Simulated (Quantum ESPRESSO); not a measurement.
ZrSiS:

```
Zr S Si
1.0
     3.54400    0.00000    0.00000
     0.00000    3.54400    0.00000
     0.00000    0.00000    8.05500
Zr S Si
2 2 2
Cartesian
  1.7720 0.0000 5.8600
  0.0000 1.7720 2.1950
  1.7720 0.0000 3.0448
  0.0000 1.7720 5.0102
  1.7720 1.7720 0.0000
  0.0000 0.0000 0.0000
```

```yaml
Program: Quantum ESPRESSO 7.5
Task: single point
Functional: PBE
Potentials_or_basis: SSSP 1.3 efficiency PBE
Cutoff: 748 eV
Density_cutoff: 5987 eV
k_mesh: 8 × 8 × 4
Occupations: fermi-dirac, width 0.05 eV
Spin: no spin polarisation
```

On this cell: pressure 1.8 GPa; largest force 0.321 eV/Å; band gap on the k mesh none (metal or under the smearing width).

The same run follows on a disturbed copy (atoms moved at random, drawn with an rms of 0.05 Å):

```
Zr S Si
1.0
     3.54400    0.00000    0.00000
     0.00000    3.54400    0.00000
     0.00000    0.00000    8.05500
Zr S Si
2 2 2
Direct
  0.50255 0.01615 0.72815
  0.00289 0.49770 0.26953
  0.48041 0.00946 0.37441
  0.00546 0.50362 0.62689
  0.49579 0.50566 0.99388
  0.00983 0.00934 0.99880
```

**Question.** What does the disturbed cell give?

**Answer.** The energy (extrapolated to zero smearing) moves by +12.4 meV/atom; pressure 2.5 GPa; largest force 0.819 eV/Å; band gap on the k mesh none (metal or under the smearing width).

Forces in eV/Å, atoms in the order of the input:
```
Zr   0.113 -0.451  0.103
Zr  -0.560  0.430 -0.311
S    0.705 -0.312  0.276
S   -0.235  0.336 -0.491
Si   0.302  0.154  0.413
Si  -0.326 -0.157  0.011
```

Stress tensor (GPa, compression positive):
```
 2.14 -0.15  0.27
-0.15  2.54  0.32
 0.27  0.32  2.74
```

Run times: of two timed runs behind this (PBE single point; inputs of 6 atoms), the shorter took 2.7 min of wall time and the longer 7 min, on one thread of Arm Neoverse V1. Launch command of the longer: `OMP_NUM_THREADS=1 pw.x -in pw.in > pw.out`. The hosts were shared with other jobs, which can slow a run.
